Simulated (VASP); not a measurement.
# Ti2O (P-3m1) in VASP: notebook

Runs on Ti2O. Level: PBE. Tasks: single point.

Everything below comes from runs of VASP 6.6.1. Logs are shortened: lines on timing, memory, paths and dates and some standing lists are left out, and cuts for length are marked.

## Step 1: The crystal as given

The structure is trigonal, space group P-3m1 (No. 164). The conventional cell has a = 2.919 Å, b = 2.919 Å, c = 4.713 Å, α = 90.00°, β = 90.00°, γ = 120.00°. Ti (site symmetry 3m) has 3 O at 2.14 Å as nearest neighbours. O (site symmetry -3m) has 6 Ti at 2.14 Å as nearest neighbours.

## Step 2: Single point, PBE

The input, INCAR:

```
ADDGRID = F ; ALGO = Normal
EDIFF = 1E-6 ; ENCUT = 900
GGA = PE ; ISIF = 2
ISMEAR = 0 ; LASPH = T
LCHARG = F ; LREAL = F
LWAVE = F ; NELM = 100
PREC = Normal ; SIGMA = 0.05
```

The input, KPOINTS:

```
k-points
0
Gamma
  8 8 4
```

The input, POSCAR:

```
Ti2O
1.0
    2.9194000000      0.0000000000      0.0000000000
   -1.4597000000      2.5282745638      0.0000000000
    0.0000000000      0.0000000000      4.7130000000
Ti O
2 1
Direct
    0.3122740000      0.6520910000      0.7058380000
    0.6844540000      0.3305170000      0.2873400000
   -0.0178690000     -0.0046390000      0.0063140000
```

Potentials or basis: VASP PAW PBE potentials, release 64 (Ti_sv, O_h).

Run with:

```bash
> cat potpaw_PBE.64/Ti_sv/POTCAR potpaw_PBE.64/O_h/POTCAR > POTCAR
> mpirun -np 1 vasp_std > vasp.out
```

OUTCAR:

```text
EDIFF = 1E-6
   ENCUT = 900
   GGA = PE
   ISIF = 2
   ISMEAR = 0
   LASPH = T
   LREAL = F
   NELM = 100
   PREC = Normal

 Found    132 irreducible k-points:

 Following reciprocal coordinates:
            Coordinates               Weight
  0.000000  0.000000  0.000000      1.000000
  0.125000  0.000000  0.000000      2.000000
  0.000000  0.125000  0.000000      2.000000
 -0.125000  0.125000  0.000000      2.000000
  0.250000  0.000000  0.000000      2.000000
  0.000000  0.250000  0.000000      2.000000
   k-points           NKPTS =    132   k-points in BZ     NKDIM =    132   number of bands    NBANDS=     19
   number of dos      NEDOS =    301   number of ions     NIONS =      3
   total plane-waves  NPLWV =  20736
   dimension x,y,z NGX =    24 NGY =   24 NGZ =   36
   dimension x,y,z NGXF=    48 NGYF=   48 NGZF=   72
   ions per type =               2   1
   NGX,Y,Z   is equivalent  to a cutoff of  13.67, 13.67, 12.70 a.u.
   NGXF,Y,Z  is equivalent  to a cutoff of  27.33, 27.33, 25.40 a.u.
 SYSTEM =  unknown system
   PREC   = normal    normal or accurate (medium, high low for compatibility)
   ISTART =      0    job   : 0-new  1-cont  2-samecut
   ICHARG =      2    charge: 1-file 2-atom 10-const
   ISPIN  =      1    spin polarized calculation?
   LNONCOLLINEAR =      F non collinear calculations
   LSORBIT =      F    spin-orbit coupling
   LASPH  =      T    aspherical Exc in radial PAW
   ENCUT  =  900.0 eV  66.15 Ry    8.13 a.u.   7.14  7.14 11.53*2*pi/ulx,y,z
   NELM   =    100;   NELMIN=  2; NELMDL= -5     # of ELM steps
   EDIFF  = 0.1E-05   stopping-criterion for ELM
[... 12 lines left out ...]
   EMIN   =  10.00;   EMAX   =-10.00  energy-range for DOS
   EFERMI =   0.00;   METHOD = LEGACY
   ISMEAR =     0;   SIGMA  =   0.05  broadening in eV -4-tet -1-fermi 0-gaus
   EFERMI_NEDOS =   21; number of points for ismear=-14 and -15
   IALGO  =     38    algorithm
[... 12 lines left out ...]
   LRPA    =     F    only Hartree local field effects (RPA)
 non-spin polarized calculation
 Gauss-broadening in eV      SIGMA  =   0.05
  energy-cutoff  :      900.00
  volume of cell :       34.79
 maximum number of plane-waves:      2156
   NGX = 15   NGY = 15   NGZ = 23

 number of electron      29.9999996 magnetization

 Free energy of the ion-electron system (eV)
  ---------------------------------------------------
  ext. energy  EPLUGINS =         0.00000000
  ---------------------------------------------------
  free energy    TOTEN  =       -25.68900003 eV

  energy without entropy =      -25.68817113  energy(sigma->0) =      -25.68858558

 E-fermi :  10.7238     XC(G=0): -12.5039

 val. band max:       10.6931881631   @ k =   0.3750   0.0000   0.5000
 cond. band min:      10.7259529993   @ k =   0.0000   0.3750   0.5000
 fundamental gap:      0.0327648362
 Fermi energy:        10.7238228908

 k-point     1 :       0.0000    0.0000    0.0000
  band No.  band energies     occupation
      1     -46.5497      2.00000
      2     -46.3121      2.00000
      3     -23.3052      2.00000
      4     -22.5087      2.00000
      5     -22.4631      2.00000
      6     -22.3520      2.00000
[... 11 lines left out ...]
     18      11.3626      0.00000
     19      11.4609      0.00000

 k-point     2 :       0.1250    0.0000    0.0000
  band No.  band energies     occupation
      1     -46.5291      2.00000
      2     -46.3090      2.00000
      3     -23.2592      2.00000
      4     -22.6206      2.00000
      5     -22.4975      2.00000
      6     -22.3959      2.00000
[... 11 lines left out ...]
     18      11.5242      0.00000
     19      11.8770      0.00000

 k-point     3 :       0.0000    0.1250    0.0000
  band No.  band energies     occupation
      1     -46.5302      2.00000
      2     -46.3078      2.00000
      3     -23.2617      2.00000
      4     -22.5997      2.00000
      5     -22.5161      2.00000
      6     -22.4083      2.00000
[... 11 lines left out ...]
     18      11.7474      0.00000
     19      11.8093      0.00000

 k-point     4 :      -0.1250    0.1250    0.0000
  band No.  band energies     occupation
      1     -46.5307      2.00000
      2     -46.3074      2.00000
      3     -23.2625      2.00000
      4     -22.5914      2.00000
      5     -22.5248      2.00000
      6     -22.4123      2.00000
[... 11 lines left out ...]
     18      11.7272      0.00000
     19      11.8108      0.00000

 k-point     5 :       0.2500    0.0000    0.0000
  band No.  band energies     occupation
      1     -46.4756      2.00000
      2     -46.3052      2.00000
      3     -23.1483      2.00000
      4     -22.8373      2.00000
      5     -22.5743      2.00000
      6     -22.5677      2.00000
[... 11 lines left out ...]
     18      12.1554      0.00000
     19      12.4143      0.00000

 k-point     6 :       0.0000    0.2500    0.0000
  band No.  band energies     occupation
      1     -46.4805      2.00000
      2     -46.3001      2.00000
      3     -23.1572      2.00000
      4     -22.8212      2.00000
      5     -22.5861      2.00000
      6     -22.5768      2.00000
[... 11 lines left out ...]
     18      12.2881      0.00000
     19      12.4794      0.00000

 [... further k-points ...]
[... 5 lines left out ...]
  --------------------------------------------------------------------------------------
  -------------------------------------------------------------------------------------
  Total        2.1189136      1.9110745      4.5873103      0.1615235      0.1102846      0.0414494
  in kB       97.5907248     88.0182908    211.2775836      7.4392811      5.0793754      1.9090354
  external PRESSURE =     132.2955331 kB  Pullay stress =       0.0000000 kB

 VOLUME and BASIS-vectors are now :
 -----------------------------------------------------------------------------
  energy-cutoff  :      900.00
  volume of cell :       34.79
      direct lattice vectors                 reciprocal lattice vectors
     2.919400000  0.000000000  0.000000000     0.342536138  0.197763331  0.000000000
    -1.459700000  2.528274564  0.000000000     0.000000000  0.395526662  0.000000000
     0.000000000  0.000000000  4.713000000     0.000000000  0.000000000  0.212179079

 POSITION                                       TOTAL-FORCE (eV/Angst)
 -----------------------------------------------------------------------------------
     -0.04020      1.64867      3.32661         0.178397      0.155768      2.797005
      1.51574      0.83564      1.35423        -0.537070     -0.046523     -2.224996
      1.41430      2.51655      0.02976         0.358673     -0.109245     -0.572009
 -----------------------------------------------------------------------------------
    total drift:                                0.002235     -0.001707      0.001596

  FREE ENERGIE OF THE ION-ELECTRON SYSTEM (eV)
  ---------------------------------------------------
  free  energy   TOTEN  =       -25.6890000344 eV

  energy  without entropy=      -25.6881711331  energy(sigma->0) =      -25.68858558
```

It took 46 s on 1 thread of Intel Xeon 6975P-C (Granite Rapids), shared host; peak memory 0.29 GiB.

The run converged, but some of its settings lie outside the range that counts as converged, so its numbers aren't taken as properties of the crystal.

What came out:

```yaml
Free_energy: -25.6890 eV
Pressure: 13.2 GPa
Largest_force: 2.807 eV/Å
Band_gap_on_the_k_mesh: none (metal or under the smearing width)
```

Caveat: the cutoff is under 1.25 times the usual one of these potentials, so pressure, stress and relaxed cells hold a basis-set (Pulay) error; semilocal functionals often make such compounds metallic where correlation or magnetic order opens a gap, which also shifts bond lengths.

## Step 3: Single point, PBE

The input, INCAR:

```
ADDGRID = F ; ALGO = Normal
EDIFF = 1E-6 ; ENCUT = 900
GGA = PE ; ISIF = 2
ISMEAR = 0 ; LASPH = T
LCHARG = F ; LREAL = Auto
LWAVE = F ; NELM = 100
PREC = Accurate ; SIGMA = 0.05
```

KPOINTS is that of step 2.

The input, POSCAR:

```
Ti2O
1.0
    2.9194000000      0.0000000000      0.0000000000
   -1.4597000000      2.5282745638      0.0000000000
    0.0000000000      0.0000000000      4.7130000000
Ti O
2 1
Direct
    0.3333333333      0.6666666667      0.7212600000
    0.6666666667      0.3333333333      0.2787400000
    0.0000000000      0.0000000000      0.0000000000
```

Potentials or basis: VASP PAW PBE potentials, release 64 (Ti_sv, O_h).

Run with:

```bash
> cat potpaw_PBE.64/Ti_sv/POTCAR potpaw_PBE.64/O_h/POTCAR > POTCAR
> mpirun -np 1 vasp_std > vasp.out
```

Wall time 42 s (1 thread of Intel Xeon 6975P-C (Granite Rapids), shared host); peak memory 0.21 GiB.

The run converged, but some of its settings lie outside the range that counts as converged, so its numbers aren't taken as properties of the crystal.

Results:

```
Free energy            : -25.9293 eV
Pressure               : 12.0 GPa
Largest force          : 1.079 eV/Å
Band gap on the k mesh : none (metal or under the smearing width)
```

Caveat: the cutoff is under 1.25 times the usual one of these potentials, so pressure, stress and relaxed cells hold a basis-set (Pulay) error; semilocal functionals often make such compounds metallic where correlation or magnetic order opens a gap, which also shifts bond lengths; forces of over 1 eV/Å show positions far from the minimum, so gaps and moduli don't describe the material at rest.

## Step 4: Single point, PBE

INCAR is that of step 3.

KPOINTS is that of step 3.

The input, POSCAR:

```
Ti2O
1.0
    2.9194000000      0.0000000000      0.0000000000
   -1.4597000000      2.5282745638      0.0000000000
    0.0000000000      0.0000000000      4.7130000000
Ti O
2 1
Direct
    0.3122740000      0.6520910000      0.7058380000
    0.6844540000      0.3305170000      0.2873400000
   -0.0178690000     -0.0046390000      0.0063140000
```

Potentials or basis: VASP PAW PBE potentials, release 64 (Ti_sv, O_h).

Run with:

```bash
> cat potpaw_PBE.64/Ti_sv/POTCAR potpaw_PBE.64/O_h/POTCAR > POTCAR
> mpirun -np 1 vasp_std > vasp.out
```

OUTCAR:

```text
EDIFF = 1E-6
   ENCUT = 900
   GGA = PE
   ISIF = 2
   ISMEAR = 0
   LASPH = T
   LREAL = Auto
   NELM = 100
   PREC = Accurate

 Found    132 irreducible k-points:

 Following reciprocal coordinates:
            Coordinates               Weight
  0.000000  0.000000  0.000000      1.000000
  0.125000  0.000000  0.000000      2.000000
  0.000000  0.125000  0.000000      2.000000
 -0.125000  0.125000  0.000000      2.000000
[... 82 lines left out ...]
      4     -22.5087      2.00000
      5     -22.4630      2.00000
      6     -22.3519      2.00000
[... 109 lines left out ...]
      6     -22.5768      2.00000
[... 11 lines left out ...]
     18      12.2882      0.00000
     19      12.4795      0.00000

 [... further k-points ...]
[... 5 lines left out ...]
  --------------------------------------------------------------------------------------
  -------------------------------------------------------------------------------------
  Total        2.1196931      1.9157719      4.5881250      0.1619060      0.1121788      0.0428843
  in kB       97.6266292     88.2346376    211.3151071      7.4568983      5.1666130      1.9751225
  external PRESSURE =     132.3921246 kB  Pullay stress =       0.0000000 kB

 VOLUME and BASIS-vectors are now :
 -----------------------------------------------------------------------------
  energy-cutoff  :      900.00
  volume of cell :       34.79
      direct lattice vectors                 reciprocal lattice vectors
     2.919400000  0.000000000  0.000000000     0.342536138  0.197763331  0.000000000
    -1.459700000  2.528274564  0.000000000     0.000000000  0.395526662  0.000000000
     0.000000000  0.000000000  4.713000000     0.000000000  0.000000000  0.212179079

 POSITION                                       TOTAL-FORCE (eV/Angst)
 -----------------------------------------------------------------------------------
     -0.04020      1.64867      3.32661         0.178938      0.155993      2.797945
      1.51574      0.83564      1.35423        -0.535129     -0.047894     -2.225361
      1.41430      2.51655      0.02976         0.356191     -0.108098     -0.572584
 -----------------------------------------------------------------------------------
    total drift:                                0.001170      0.001938      0.000671

  FREE ENERGIE OF THE ION-ELECTRON SYSTEM (eV)
  ---------------------------------------------------
  free  energy   TOTEN  =       -25.6897055080 eV

  energy  without entropy=      -25.6888766112  energy(sigma->0) =      -25.68929106
```

OSZICAR:

```text
N       E                     dE             d eps       ncg     rms          rms(c)
DAV:   1     0.418452591211E+03    0.41845E+03   -0.21877E+04  5016   0.291E+03
DAV:   2     0.416918308250E+02   -0.37676E+03   -0.36870E+03  5037   0.655E+02
DAV:   3    -0.257590612582E+02   -0.67451E+02   -0.65445E+02  9193   0.192E+02
DAV:   4    -0.293781019413E+02   -0.36190E+01   -0.35907E+01  6324   0.519E+01
DAV:   5    -0.295955928366E+02   -0.21749E+00   -0.21703E+00  8044   0.101E+01    0.176E+01
DAV:   6    -0.258994282090E+02    0.36962E+01   -0.22918E+01  6579   0.487E+01    0.640E+00
DAV:   7    -0.256941823344E+02    0.20525E+00   -0.26511E+00  7838   0.153E+01    0.330E+00
DAV:   8    -0.257405716455E+02   -0.46389E-01   -0.77912E-01  7737   0.141E+01    0.242E+00
DAV:   9    -0.256839704562E+02    0.56601E-01   -0.47257E-01  7088   0.928E+00    0.109E+00
DAV:  10    -0.256884829576E+02   -0.45125E-02   -0.63351E-02  8074   0.379E+00    0.247E-01
DAV:  11    -0.256896024109E+02   -0.11195E-02   -0.75687E-03  6634   0.102E+00    0.987E-02
DAV:  12    -0.256897107461E+02   -0.10834E-03   -0.12226E-03  8105   0.455E-01    0.527E-02
DAV:  13    -0.256897094263E+02    0.13198E-05   -0.17374E-04  6900   0.148E-01    0.199E-02
DAV:  14    -0.256897077393E+02    0.16869E-05   -0.30554E-05  7826   0.755E-02    0.652E-03
DAV:  15    -0.256897055374E+02    0.22019E-05   -0.52995E-06  5961   0.338E-02    0.199E-03
DAV:  16    -0.256897055080E+02    0.29383E-07   -0.47634E-07  3558   0.842E-03
   1 F= -.25689706E+02 E0= -.25689291E+02  d E =-.828897E-03
```

Wall time 2.7 min (1 thread of Intel Xeon 6975P-C (Granite Rapids), shared host); peak memory 0.27 GiB.

The run converged, but some of its settings lie outside the range that counts as converged, so its numbers aren't taken as properties of the crystal.

What came out:

```yaml
Free_energy: -25.6897 eV
Pressure: 13.2 GPa
Largest_force: 2.808 eV/Å
Band_gap_on_the_k_mesh: none (metal or under the smearing width)
```

Caveat: the cutoff is under 1.25 times the usual one of these potentials, so pressure, stress and relaxed cells hold a basis-set (Pulay) error; semilocal functionals often make such compounds metallic where correlation or magnetic order opens a gap, which also shifts bond lengths.

## Step 5: Single point, PBE

The input, INCAR:

```
ADDGRID = F ; ALGO = Normal
EDIFF = 1E-4 ; ENCUT = 900
GGA = PE ; ISIF = 2
ISMEAR = 0 ; LASPH = T
LCHARG = F ; LREAL = F
LWAVE = F ; NELM = 100
PREC = Accurate ; SIGMA = 0.05
```

KPOINTS is that of step 4.

The input, POSCAR:

```
Ti2O
1.0
    2.9194000000      0.0000000000      0.0000000000
   -1.4597000000      2.5282745638      0.0000000000
    0.0000000000      0.0000000000      4.7130000000
Ti O
2 1
Direct
    0.3333333333      0.6666666667      0.7212600000
    0.6666666667      0.3333333333      0.2787400000
    0.0000000000      0.0000000000      0.0000000000
```

Run with:

```bash
> cat potpaw_PBE.64/Ti_sv/POTCAR potpaw_PBE.64/O_h/POTCAR > POTCAR
> mpirun -np 1 vasp_std > vasp.out
```

It took 20 s on 1 thread of Intel Xeon 6975P-C (Granite Rapids), shared host; peak memory 0.22 GiB.

These settings aren't checked as converged: the numbers below hold their error.

What came out:

```
Free energy            : -25.9287 eV
Pressure               : 12.0 GPa
Largest force          : 1.073 eV/Å
Band gap on the k mesh : none (metal or under the smearing width)
```

Caveat: the cutoff is under 1.25 times the usual one of these potentials, so pressure, stress and relaxed cells hold a basis-set (Pulay) error; semilocal functionals often make such compounds metallic where correlation or magnetic order opens a gap, which also shifts bond lengths; forces of over 1 eV/Å show positions far from the minimum, so gaps and moduli don't describe the material at rest.

## Step 6: Single point, PBE

INCAR is that of step 5.

KPOINTS is that of step 5.

The input, POSCAR:

```
Ti2O
1.0
    2.9194000000      0.0000000000      0.0000000000
   -1.4597000000      2.5282745638      0.0000000000
    0.0000000000      0.0000000000      4.7130000000
Ti O
2 1
Direct
    0.3122740000      0.6520910000      0.7058380000
    0.6844540000      0.3305170000      0.2873400000
   -0.0178690000     -0.0046390000      0.0063140000
```

Potentials or basis: VASP PAW PBE potentials, release 64 (Ti_sv, O_h).

Run with:

```bash
> cat potpaw_PBE.64/Ti_sv/POTCAR potpaw_PBE.64/O_h/POTCAR > POTCAR
> mpirun -np 1 vasp_std > vasp.out
```

Run time: 78 s. Hardware: 1 thread of Intel Xeon 6975P-C (Granite Rapids), shared host; peak memory 0.32 GiB.

The run converged, but some of its settings lie outside the range that counts as converged, so its numbers aren't taken as properties of the crystal.

Results:

```yaml
Free_energy: -25.6890 eV
Pressure: 13.2 GPa
Largest_force: 2.814 eV/Å
Band_gap_on_the_k_mesh: none (metal or under the smearing width)
```

Caveat: the cutoff is under 1.25 times the usual one of these potentials, so pressure, stress and relaxed cells hold a basis-set (Pulay) error; semilocal functionals often make such compounds metallic where correlation or magnetic order opens a gap, which also shifts bond lengths.
